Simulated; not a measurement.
The calculation used an electronic-structure code, DFT PBE, scalar-relativistic, plane waves, PAW. Settings: cutoff 420 eV, Γ-centred meshes spaced at most about 0.3 Å⁻¹, and about 0.25 Å⁻¹ or finer for metals (2π included), Gaussian smearing. Collinear spin in cells that started with moments and kept them past the coarse steps, no spin elsewhere.

All energies are static (0 K, no zero-point motion). Lower structures may exist.

Question: Which of these relaxed structures of AlO₂ is the lowest in energy?
A.

Space group Amm2 (No. 38). a = 3.546 Å, b = 3.492 Å, c = 5.113 Å, α = 90.00°, β = 90.00°, γ = 90.00°
```
atom  site  symmetry       x       y       z
  Al    2a       mm2  0.0000  0.5000  0.5002
   O    2a       mm2  0.0000  0.5000  0.1398
   O    2b       mm2  0.5000  0.5000  0.5822
```

B.

Space group P4/mmm (No. 123). a = 2.742 Å, b = 2.742 Å, c = 3.702 Å, α = 90.00°, β = 90.00°, γ = 90.00°
```tsv
atom	site	symmetry	x	y	z
Al	1b	4/mmm	0.0000	0.0000	0.5000
O	1a	4/mmm	0.0000	0.0000	0.0000
O	1d	4/mmm	0.5000	0.5000	0.5000
```

C.

Space group Pnma (No. 62). a = 9.349 Å, b = 2.917 Å, c = 4.820 Å, α = 90.00°, β = 90.00°, γ = 90.00°
```csv
atom,site,symmetry,x,y,z
Al,4c,.m.,0.1629,0.2500,0.9579
O,4c,.m.,0.7710,0.2500,0.2301
O,4c,.m.,0.9686,0.2500,0.8454
```

D.

Space group P4_2/nnm:1 (No. 134). a = 4.337 Å, b = 4.337 Å, c = 3.545 Å, α = 90.00°, β = 90.00°, γ = 90.00°
```csv
atom,site,symmetry,x,y,z
Al,2b,-42m,0.0000,0.0000,0.5000
O,4f,..2/m,0.7500,0.2500,0.2500
```

Answer: C. It has space group Pnma (No. 62); the next, A, with space group Amm2 (No. 38), lies 125 meV/atom higher. Largest moments: C 0.8 μB, A 0.6 μB, B 0.7 μB, D 0.4 μB. Counting O atoms around Al (those within 1.25 times the shortest such distance or 1.15 times the sum of covalent radii; a plus sign parts nearer from farther groups), the lowest has Al 4+2 and the next has Al 5.

Another magnetic order may lie lower. The Pnma cell at 11.0 Å³/atom was relaxed from a cell as deposited in COD. With atoms moved at random, Amm2 came back. Other cells relaxed within their symmetry can be saddle points. Some structure types and database cells were kept out of the candidates from the start, so a known form may be missing.

Run times: 4 of the runs behind this (PBE cell relaxation; inputs of 3 to 12 atoms) took 60 s to 7.1 min of wall time each, on one thread of Intel Xeon Platinum 8375C (Ice Lake). Launch command: `dft run input.yaml --threads 1 --pin off --max-ram 2560MiB --backend cpu --events-out ev --progress --plain --runs-dir out`. The hosts were shared, so the times are rough. The program was a development build.
